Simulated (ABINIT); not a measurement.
Runs of ABINIT 10.8.3 (patched build) on ZrO2. Symmetry: Fm-3m, No. 225, cubic system. Conventional cell: a = 5.090 Å, b = 5.090 Å, c = 5.090 Å, α = 90.00°, β = 90.00°, γ = 90.00°. Zr (site symmetry m-3m) is surrounded by 8 O at 2.20 Å. O (site symmetry -43m) has 4 Zr at 2.20 Å as nearest neighbours. Measurements of this composition are mostly on another form, of space group No. 14.

| task | level | potentials or basis | cell | k mesh | cutoff (eV) | fine-grid cutoff | share of exact exchange | most SCF steps | mesh quality | gap on the mesh (eV) | pressure (GPa) |
| --- | --- | --- | --- | --- | --- | --- | --- | --- | --- | --- | --- |
| single point | PBE | JTH PAW PBE v2.0 | atoms moved at random, drawn with an rms of 0.05 Å | 9 × 9 × 9 | 626 | 1224.51 eV | - | - | not flagged | 3.48 | 4.2 |
| single point | PBE0 | SPMS NC PBE v1.0 | as given | 3 × 3 × 3 | 952 | - | 0.25 | 60 | coarse | 6.33 | - |
| single point | PBE0 | SPMS NC PBE v1.0 | as given | 3 × 3 × 3 | 952 | - | 0.35 | 60 | coarse | 7.35 | - |
| band structure | LDA | JTH PAW LDA v2.0 | as given | 9 × 9 × 9 | 626 | 1224.51 eV | - | - | not flagged | (a) | (b) |
| single point | PBE0 | SPMS NC PBE v1.0 | as given | 3 × 3 × 3 | 952 | - | 0.5 | 60 | coarse | 8.92 | - |
| single point | PBE0 | SPMS NC PBE v1.0 | as given | 3 × 3 × 3 | 952 | - | 0.05 | 60 | coarse | 4.36 | - |
| single point | PBE0 | SPMS NC PBE v1.0 | as given | 3 × 3 × 3 | 952 | - | 0.15 | 60 | coarse | 5.33 | - |

Alike in all rows: no spin polarisation; smearing fermi-dirac 0.05 eV.

Task: Fill in the values left out.

Result: (a) 3.29; (b) -10.1.

Caveats: some runs use coarse meshes; exact exchange is summed on a coarse mesh, which widens gaps by tenths of an eV (some runs); the potentials were made for another functional, which shifts forces and pressure (some runs); an odd mesh through Γ misses points on the zone boundary, where band edges often lie (some runs).

A k mesh can miss the band edges, and the runs leave out spin-orbit coupling on Zr.

Wall-clock times with 3 atoms in the input: LDA band structure, 48 s on one thread of Arm Neoverse V2; PBE single point, 3.4 min on one thread of Arm Neoverse V2; PBE0 single point (5 runs), 3.2 to 8.4 min each on 4 MPI ranks of Arm Neoverse V1. Launch command of the longest: `mpirun --bind-to none -np 4 abinit run.abi > log 2>&1`. This isn't a like-for-like benchmark. The hosts were shared with other jobs.
